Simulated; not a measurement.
## Hf$_{2}$H$_{2}$Pd: what changed settings do

All trials start from this input:

```yaml
crystal:
  lattice:
    - [-1.620448, 1.620448, 6.030915]
    - [1.620448, -1.620448, 6.030915]
    - [1.620448, 1.620448, -6.030915]
  atoms:
    - { symbol: Hf, position: [0.641365, 0.641365, 0.0] }
    - { symbol: Hf, position: [0.358635, 0.358635, 0.0] }
    - { symbol: H, position: [0.75, 0.25, 0.5] }
    - { symbol: H, position: [0.25, 0.75, 0.5] }
    - { symbol: Pd, position: [0.0, 0.0, 0.0] }
basis:
  ecutwfc: 420
kpoints:
  mp_grid: { grid: [6, 6, 6] }
hamiltonian:
  xc: pbe
scf:
  occupations: { method: gaussian, width: 0.1 }
output:
  forces: true
  stress: true
  eigenvalues: true
```

Command:

```bash
dft run input.yaml --threads 1 --pin off --max-ram 1331MiB --backend cpu --events-out ev --progress --plain --runs-dir out
```

The run converges in 8 SCF iterations on 30 irreducible k-points: pressure 0.41 GPa, largest force 0.326 eV/Å, no gap.

The inputs are trials, many of them unsound on purpose. Their numbers show the effect of the settings and aren't properties of the material. Each trial's input is given as a difference from the reference's; energies are extrapolated to zero smearing where there is one, and pressure is positive in compression.

Trial 1:

```diff
 scf:
-  occupations: { method: gaussian, width: 0.1 }
+  occupations: { method: methfessel_paxton, width: 0.07 }
```

The run converges in 8 SCF iterations on 30 irreducible k-points: energy 0.41 meV per atom above the reference, pressure 0.43 GPa, largest force 0.307 eV/Å, no gap.

Trial 2:

```diff
 crystal:
   lattice:
-    - [-1.620448, 1.620448, 6.030915]
-    - [1.620448, -1.620448, 6.030915]
-    - [1.620448, 1.620448, -6.030915]
+    - [-1.4689956961, 1.4689956961, 5.467246205]
+    - [1.4689956961, -1.4689956961, 5.467246205]
+    - [1.4689956961, 1.4689956961, -5.467246205]
   atoms:
-    - { symbol: Hf, position: [0.641365, 0.641365, 0.0] }
-    - { symbol: Hf, position: [0.358635, 0.358635, 0.0] }
+    - { symbol: Hf, position: [0.641365, 0.641365, 0.0], spin: -3.0 }
+    - { symbol: Hf, position: [0.358635, 0.358635, 0.0], spin: 3.0 }
-    - { symbol: Pd, position: [0.0, 0.0, 0.0] }
+    - { symbol: Pd, position: [0.0, 0.0, 0.0], spin: -3.0 }
-basis:
-  ecutwfc: 420
+basis: {}
 kpoints:
-  mp_grid: { grid: [6, 6, 6] }
+  mp_grid: { kspacing: 1.3 }
 hamiltonian:
-  xc: pbe
+  xc: pbesol
+  dispersion: d3bj
 scf:
+  lower_state_search: "off"
+  n_extra_bands: 0
+  max_iter: 94
 output:
+  populations: true
+magnetization:
+  spin_polarized: true
```

The program refuses the input:

```text
Error: inconsistent input (scf.n_extra_bands): n_bands = 36 cannot host the net starting moment |Σ_I m_I| = 3.0000 μB: with N_el = 72 the majority spin channel must hold (N_el + |M|)/2 = 37.5000 electrons at no more than one per band — at least 38 bands (36 bands cap the reachable moment at 2·n_bands − N_el = 0.0000 μB) …
```

Next try, with these keys changed back:

```diff
 scf:
-  n_extra_bands: 0
```

The run converges in 16 SCF iterations on 6 irreducible k-points: pressure 58.68 GPa, largest force 1.685 eV/Å, no gap, cell moment 0.00 μB. It warns that the starting moments were lost.